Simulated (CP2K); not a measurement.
# MnSe (F-43m) in CP2K: further runs

The runs below take MnSe through single point, with PBEsol.

Everything below comes from runs of CP2K 2026.2. Logs are shortened: lines on timing, memory, paths and dates and some standing lists are left out, and cuts for length are marked.

## (1) The crystal as given

Symmetry: F-43m, No. 216, cubic system. Conventional cell: a = 5.820 Å, b = 5.820 Å, c = 5.820 Å, α = 90.00°, β = 90.00°, γ = 90.00°. Around Se (site symmetry -43m) lie 4 Mn at 2.52 Å. Around Mn (site symmetry -43m) lie 4 Se at 2.52 Å.

## (2) Single point, PBEsol, collinear spin, ferromagnetic start

The input, mnse_scf.inp:

```
&GLOBAL
  PROJECT mnse_scf
  RUN_TYPE ENERGY_FORCE
  PRINT_LEVEL LOW
&END GLOBAL
&FORCE_EVAL
  METHOD QS
  STRESS_TENSOR ANALYTICAL
  &DFT
    BASIS_SET_FILE_NAME BASIS_MOLOPT_UZH
    BASIS_SET_FILE_NAME BASIS_MOLOPT
    POTENTIAL_FILE_NAME POTENTIAL_UZH
    UKS T
    MULTIPLICITY 9
    &MGRID
      CUTOFF 500
      REL_CUTOFF 60
      NGRIDS 4
    &END MGRID
    &QS
      METHOD GPW
      EPS_DEFAULT 1.0E-9
    &END QS
    &KPOINTS
      SCHEME MONKHORST-PACK 6 6 6
      GAMMA_CENTERED T
      SYMMETRY T
      SYMMETRY_BACKEND SPGLIB
    &END KPOINTS
    &SCF
      SCF_GUESS ATOMIC
      EPS_SCF 1.0E-6
      MAX_SCF 150
      ADDED_MOS 20 28
      CHOLESKY OFF
      EPS_EIGVAL 1.0E-7
      &DIAGONALIZATION ON
        ALGORITHM STANDARD
      &END DIAGONALIZATION
      &MIXING ON
        METHOD PULAY_MIXING
        ALPHA 0.4
        BETA 1.5
        NBUFFER 6
      &END MIXING
      &SMEAR ON
        METHOD FERMI_DIRAC
        ELECTRONIC_TEMPERATURE [K] 580.226
      &END SMEAR
    &END SCF
    &XC
      &XC_FUNCTIONAL
        &PBE
          PARAMETRIZATION PBESOL
        &END PBE
      &END XC_FUNCTIONAL
    &END XC
    &PRINT
      &KPOINTS ON
      &END KPOINTS
      &MULLIKEN ON
      &END MULLIKEN
      &MO ON
        ENERGIES T
        OCCUPATION_NUMBERS T
        &EACH
          QS_SCF 0
        &END EACH
        ADD_LAST NUMERIC
      &END MO
    &END PRINT
  &END DFT
  &SUBSYS
    &CELL
      ABC 8.2307229330 4.1153614665 4.1153614665
      ALPHA_BETA_GAMMA 60.0000000002 59.9999999994 59.9999999991
      PERIODIC XYZ
    &END CELL
    &COORD
      Se  6.1730421998 3.5640075757 2.5201339250
      Se  10.2884036663 3.5640075757 2.5201339250
      Mn  0.0000000000 0.0000000000 0.0000000000
      Mn  4.1153614665 0.0000000000 0.0000000000
    &END COORD
    &KIND Se
      BASIS_SET DZVP-MOLOPT-PBE-GTH-q6
      POTENTIAL GTH-PBE-q6
    &END KIND
    &KIND Mn
      BASIS_SET DZVP-MOLOPT-SR-GTH-q15
      POTENTIAL GTH-PBE-q15
      POTENTIAL_FILE_NAME GTH_POTENTIALS
      MAGNETIZATION 4.0
    &END KIND
    &PRINT
      &ATOMIC_COORDINATES ON
      &END ATOMIC_COORDINATES
      &CELL ON
      &END CELL
    &END PRINT
  &END SUBSYS
  &PRINT
    &FORCES ON
    &END FORCES
    &STRESS_TENSOR ON
    &END STRESS_TENSOR
  &END PRINT
&END FORCE_EVAL
```

Potentials or basis: POTENTIAL_UZH Se GTH-PBE-q6; GTH_POTENTIALS Mn GTH-PBE-q15; DZVP-MOLOPT-PBE-GTH, DZVP-MOLOPT-SR-GTH basis.

On the command line:

```sh
$ OMP_NUM_THREADS=1 cp2k.psmp -i mnse_scf.inp -o mnse_scf.out
```

mnse_scf.out:

```text

 CP2K| version string:                                       CP2K version 2026.2
 CP2K| Input file name                                              mnse_scf.inp

 GLOBAL| Force Environment number                                              1
 GLOBAL| Basis set file name                                    BASIS_MOLOPT_UZH
 GLOBAL| Potential file name                                       POTENTIAL_UZH
 GLOBAL| MM Potential file name                                     MM_POTENTIAL
 GLOBAL| Coordinate file name                                      __STD_INPUT__
 GLOBAL| Method name                                                        CP2K
 GLOBAL| Project name                                                   mnse_scf
 GLOBAL| Run type                                                   ENERGY_FORCE
 GLOBAL| FFT library                                                       FFTW3
[... 6 lines left out ...]
 GLOBAL| Total number of message passing processes                             1
 GLOBAL| Number of threads for this process                                    1
 GLOBAL| CPU model name                          Intel(R) Xeon(R) Platinum 8488C

 CELL| Volume [angstrom^3]:                                            98.568684
 CELL| Vector a [angstrom]:       8.231     0.000     0.000   |a| =     8.230723
 CELL| Vector b [angstrom]:       2.058     3.564     0.000   |b| =     4.115361
 CELL| Vector c [angstrom]:       2.058     1.188     3.360   |c| =     4.115361
 CELL| Angle (b,c), alpha [degree]:                                    60.000000
 CELL| Angle (a,c), beta  [degree]:                                    60.000000
 CELL| Angle (a,b), gamma [degree]:                                    60.000000
 CELL| Numerically orthorhombic:                                              NO
 CELL| Periodicity                                                           XYZ

 CELL_REF| Volume [angstrom^3]:                                        98.568684
 CELL_REF| Vector a [angstrom     8.231     0.000     0.000   |a| =     8.230723
 CELL_REF| Vector b [angstrom     2.058     3.564     0.000   |b| =     4.115361
 CELL_REF| Vector c [angstrom     2.058     1.188     3.360   |c| =     4.115361
 CELL_REF| Angle (b,c), alpha [degree]:                                60.000000
 CELL_REF| Angle (a,c), beta  [degree]:                                60.000000
 CELL_REF| Angle (a,b), gamma [degree]:                                60.000000
 CELL_REF| Numerically orthorhombic:                                          NO
 CELL_REF| Periodicity                                                       XYZ
[... 9 lines left out ...]
 TOTAL NUMBERS AND MAXIMUM NUMBERS

  Total number of            - Atomic kinds:                                   2
                             - Atoms:                                          4
                             - Shell sets:                                     4
                             - Shells:                                        26
                             - Primitive Cartesian functions:                 20
                             - Cartesian basis functions:                     90
                             - Spherical basis functions:                     78

  Maximum angular momentum of- Orbital basis functions:                        3
                             - Local part of the GTH pseudopotential:          2
                             - Non-local part of the GTH pseudopotential:      4

 MODULE QUICKSTEP: ATOMIC COORDINATES IN ANGSTROM

   Atom Kind Element         X             Y             Z       Z(eff)     Mass
      1    1 Se   34      6.173042      3.564008      2.520134   6.0000  78.9600
      2    1 Se   34     10.288404      3.564008      2.520134   6.0000  78.9600
      3    2 Mn   25      0.000000      0.000000      0.000000  15.0000  54.9380
      4    2 Mn   25      4.115361      0.000000      0.000000  15.0000  54.9380

 SCF PARAMETERS         Density guess:                                    ATOMIC
                        --------------------------------------------------------
                        max_scf:                                             150
                        max_scf_history:                                       0
                        max_diis:                                              4
[... 5 lines left out ...]
                        --------------------------------------------------------
                        level_shift [a.u.]:                             0.000000
                        added MOs                                        20   28
                        --------------------------------------------------------
                        Mixing method:                              PULAY_MIXING
                                                charge density mixing in g-space
                        --------------------------------------------------------
                        Smear method:                                FERMI_DIRAC
                        Electronic temperature [K]:                        580.2
                        Electronic temperature [a.u.]:                  1.84E-03
                        Accuracy threshold:                             1.00E-10
                        --------------------------------------------------------
                        No outer SCF

 *******************************************************************************
                                    Kpoints
 *******************************************************************************
 BRILLOUIN| K-point scheme                                        Monkhorst-Pack
 BRILLOUIN| K-Point grid                                             6    6    6
 BRILLOUIN| Gamma-centered k-point mesh                                     ON
 BRILLOUIN| K-point symmetry accuracy                               0.100000E-05
 BRILLOUIN| K-Point point group symmetrization                                ON
 BRILLOUIN| Symmetry backend                                             SPGLIB
 BRILLOUIN| Symmetry reduction method                                    SPGLIB
 BRILLOUIN| Wavefunction type                                            COMPLEX
 BRILLOUIN| List of Kpoints [2 Pi/Bohr]                                       32
 BRILLOUIN| Number           Weight            X              Y              Z
 BRILLOUIN|     1           0.02778       -0.33333       -0.33333       -0.33333
 BRILLOUIN|     2           0.02778       -0.33333       -0.33333       -0.16667
 BRILLOUIN|     3           0.05556       -0.33333       -0.33333        0.16667
 BRILLOUIN|     4           0.02778       -0.33333       -0.33333        0.33333
 BRILLOUIN|     5           0.02778       -0.33333       -0.16667       -0.16667
 BRILLOUIN|     6           0.02778       -0.33333       -0.16667        0.00000
[... 24 lines left out ...]
 BRILLOUIN|    31           0.00463        0.50000        0.00000        0.00000
 BRILLOUIN|    32           0.01389        0.50000        0.00000        0.50000
 *******************************************************************************

 Extrapolation method: initial_guess

 Spin 1

 Number of electrons:                                                         25
 Number of occupied orbitals:                                                 25
 Number of molecular orbitals:                                                45

 Spin 2

 Number of electrons:                                                         17
 Number of occupied orbitals:                                                 17
 Number of molecular orbitals:                                                45

 Number of orbital functions:                                                 78
 Number of independent orbital functions:                                     78

 SCF WAVEFUNCTION OPTIMIZATION

  Step     Update method      Time    Convergence         Total energy    Change
  ------------------------------------------------------------------------------
     1 NoMix/Diag. 0.40E+00    2.4     0.91753853      -226.9838894276 -2.27E+02
     2 Pulay/Diag. 0.40E+00    3.4     0.01420160      -226.0245403198  9.59E-01
     3 Pulay/Diag. 0.40E+00    3.4     0.04468369      -226.5260881525 -5.02E-01
     4 Pulay/Diag. 0.40E+00    3.6     0.01455635      -226.6669918063 -1.41E-01
     5 Pulay/Diag. 0.40E+00    3.6     0.00882554      -226.8712097786 -2.04E-01
     6 Pulay/Diag. 0.40E+00    3.4     0.00386413      -226.8194393016  5.18E-02
     7 Pulay/Diag. 0.40E+00    3.3     0.00109370      -226.7595746993  5.99E-02
     8 Pulay/Diag. 0.40E+00    3.3     0.00063101      -226.7905025539 -3.09E-02
     9 Pulay/Diag. 0.40E+00    3.5     0.00010631      -226.7979280488 -7.43E-03
    10 Pulay/Diag. 0.40E+00    3.4     0.00003711      -226.7959893416  1.94E-03
    11 Pulay/Diag. 0.40E+00    3.4     0.00001184      -226.7957961030  1.93E-04
    12 Pulay/Diag. 0.40E+00    3.4     0.00000277      -226.7960181240 -2.22E-04
    13 Pulay/Diag. 0.40E+00    3.5     0.00000226      -226.7960162925  1.83E-06
    14 Pulay/Diag. 0.40E+00    3.4     0.00000064      -226.7959735279  4.28E-05

  *** SCF run converged in    14 steps ***

  Electronic density on regular grids:        -41.9999998393        0.0000001607
  Core density on regular grids:               41.9999999697       -0.0000000303
  Total charge density on r-space grids:        0.0000001304
  Total charge density g-space grids:           0.0000001304

  Overlap energy of the core charge distribution:               0.00000000000486
  Self energy of the core charge distribution:               -387.57892358559104
  Core Hamiltonian energy:                                    105.26293719327938
  Hartree energy:                                              82.67347435043899
  Exchange-correlation energy:                                -27.15318845001866
  Electronic entropic energy:                                  -0.00027303240041
  Fermi energy:                                                 0.20232835603352

  Total energy:                                              -226.79597352794153
  Total energy (extrapolated to T->0):                       -226.79583701174133

 MO| ALPHA EIGENVALUES AND OCCUPATION NUMBERS FOR K POINT 1
 MO|
 MO|  Index      Eigenvalue [a.u.]        Eigenvalue [eV]             Occupation
 MO|      1              -2.919132             -79.433631               1.000000
 MO|      2              -2.919131             -79.433602               1.000000
 MO|      3              -1.665533             -45.321462               1.000000
 MO|      4              -1.665525             -45.321232               1.000000
 MO|      5              -1.665498             -45.320499               1.000000
 MO|      6              -1.665491             -45.320309               1.000000
[... 37 lines left out ...]
 MO|     44               0.914764              24.892005               0.000000
 MO|     45               0.971826              26.444743               0.000000
 MO| Sum:                                                              26.000000
 MO| E(Fermi):            0.202328 a.u.          5.505635 eV
[... 659 lines left out ...]
 MO|     44               0.970448              26.407241               0.000000
 MO|     45               1.011234              27.517071               0.000000
 MO| Sum:                                                              16.000346
 MO| E(Fermi):            0.202328 a.u.          5.505635 eV

 [... the levels of further k-points ...]

  Integrated spin density:                                          9.9360477943
  Integrated absolute spin density:                                 9.9360477943

 !-----------------------------------------------------------------------------!
                     Mulliken Population Analysis

 #  Atom  Element  Kind  Atomic population (alpha,beta) Net charge  Spin moment
       1     Se       1         3.320908     3.209220    -0.530128     0.111687
       2     Se       1         3.320908     3.209220    -0.530128     0.111687
       3     Mn       2         9.663104     4.806768     0.530128     4.856337
       4     Mn       2         9.663104     4.806768     0.530128     4.856337
 # Total charge and spin       25.968024    16.031976     0.000000     9.936048

 !-----------------------------------------------------------------------------!

 ENERGY| Total FORCE_EVAL ( QS ) energy [hartree]           -226.795986714967313

 FORCES| Atomic forces [hartree/bohr]
 FORCES|   Atom     x               y               z               |f|
 FORCES|      1  1.80175953E-05 -1.10896264E-05 -7.83526186E-06   2.25611365E-05
 FORCES|      2  1.80175953E-05 -1.10896264E-05 -7.83526184E-06   2.25611365E-05
 FORCES|      3 -1.72958271E-05  1.02021063E-05  7.20771459E-06   2.13349422E-05
 FORCES|      4 -1.72958272E-05  1.02021063E-05  7.20771457E-06   2.13349422E-05
 FORCES| Sum     1.44353624E-06 -1.77504021E-06 -1.25509454E-06
 FORCES| Total atomic force                                       2.60956451E-06

 STRESS| Analytical stress tensor [bar]
 STRESS|                        x                   y                   z
 STRESS|      x        1.48850057259E+04  -1.14045532769E+02  -8.06369487154E+01
 STRESS|      y       -1.14045532769E+02   1.47587835587E+04   4.46865985677E+01
 STRESS|      z       -8.06369487154E+01   4.46865985677E+01   1.47272034767E+04
 STRESS| 1/3 Trace                                             1.47903309204E+04
 STRESS| Determinant                                           3.23502306181E+12

 STRESS| Eigenvectors and eigenvalues of the analytical stress tensor [bar]
 STRESS|                        1                   2                   3
 STRESS| Eigenvalues   1.46902286471E+04   1.46955992584E+04   1.49851648557E+04
 STRESS|      x           0.582747671978      0.001036740532      0.812652493980
 STRESS|      y           0.664550245769     -0.576175585674     -0.475809484270
 STRESS|      z           0.467737235691      0.817325283863     -0.336453947378
```

Wall time 56 s (1 thread of Intel Xeon Platinum 8488C (Sapphire Rapids), shared host); peak memory 0.63 GiB.

What came out:

```
Free energy      : -6171.4327 eV
Pressure         : 1.5 GPa
Net moment       : 9.94 μB per cell
Absolute moment  : 9.94 μB per cell
Site moments     : Se +0.11; Mn +4.86 μB
Mulliken charges : Se -0.53; Mn +0.53 e
```

Caveat: Mulliken charges move with the basis; the potentials were made for another functional, which shifts forces and pressure; the basis of atomic orbitals isn't converged, which shifts pressures, moduli and gaps; only a ferromagnetic start was run, and an antiferromagnetic order may lie lower in energy.

## (3) Single point, PBEsol, collinear spin, ferromagnetic start

mnse_scf.inp: that of step 2 with these lines changed.

```diff
@@ -13,3 +13,3 @@
     UKS T
-    MULTIPLICITY 9
+    MULTIPLICITY 13
     &MGRID
@@ -33,3 +33,3 @@
       MAX_SCF 150
-      ADDED_MOS 20 28
+      ADDED_MOS 20 32
       CHOLESKY OFF
@@ -92,3 +92,3 @@
       POTENTIAL_FILE_NAME GTH_POTENTIALS
-      MAGNETIZATION 4.0
+      MAGNETIZATION 5.5
     &END KIND
```

Potentials or basis: POTENTIAL_UZH Se GTH-PBE-q6; GTH_POTENTIALS Mn GTH-PBE-q15; DZVP-MOLOPT-PBE-GTH, DZVP-MOLOPT-SR-GTH basis.

On the command line:

```sh
$ OMP_NUM_THREADS=1 cp2k.psmp -i mnse_scf.inp -o mnse_scf.out
```

Run time: 58 s. Hardware: 1 thread of Intel Xeon Platinum 8488C (Sapphire Rapids), shared host; peak memory 0.63 GiB.

It converged, with:

```
Free energy            : -6171.4327 eV
Pressure               : 1.5 GPa
Band gap on the k mesh : none (metal or under the smearing width)
Net moment             : 9.94 μB per cell
Absolute moment        : 9.94 μB per cell
Site moments           : Se +0.11; Mn +4.86 μB
Mulliken charges       : Se -0.53; Mn +0.53 e
```

Levels at points of the mesh, in eV from the Fermi level:
Spin up:
| k point | band 23 | band 24 | band 25 | band 26 | band 27 | band 28 | band 29 | band 30 |
| --- | --- | --- | --- | --- | --- | --- | --- | --- |
| (0.00, 0.00, 0.00) | -0.93 | 0.13 | 0.13 | 0.13 | 0.61 | 2.32 | 5.91 | 5.91 |
| (0.00, 0.00, 0.50) | -2.43 | -2.43 | -0.93 | -0.93 | 2.32 | 3.04 | 3.62 | 6.51 |
| (0.50, 0.00, 0.00) | -0.42 | -0.42 | -0.42 | -0.42 | 2.30 | 2.30 | 6.35 | 6.35 |
| (0.50, 0.00, 0.50) | -2.10 | -2.10 | -1.68 | -1.68 | 3.73 | 3.73 | 5.44 | 5.44 |
Spin down:
```tsv
k point	band 12	band 13	band 14	band 15	band 16	band 17	band 18	band 19	band 20	band 21
(0.00, 0.00, 0.00)	-3.09	-3.09	-3.09	-3.05	-3.05	0.80	0.80	0.82	0.92	0.92
(0.00, 0.00, 0.50)	-5.10	-3.24	-3.24	-3.05	-3.05	0.14	0.69	0.81	0.92	0.92
(0.50, 0.00, 0.00)	-4.28	-3.07	-3.07	-3.07	-3.07	0.76	0.76	0.76	0.76	1.65
(0.50, 0.00, 0.50)	-4.83	-3.67	-3.67	-3.15	-3.15	0.33	0.33	0.82	0.82	0.98
```

Caveat: Mulliken charges move with the basis; the potentials were made for another functional, which shifts forces and pressure; the basis of atomic orbitals isn't converged, which shifts pressures, moduli and gaps; semilocal functionals often make such compounds metallic where correlation or magnetic order opens a gap, which also shifts bond lengths; only a ferromagnetic start was run, and an antiferromagnetic order may lie lower in energy. With open d or f shells a metallic result of PBEsol can be an artefact of self-interaction; +U or a hybrid may open a gap.

(Part 1 of 2 ends here.)
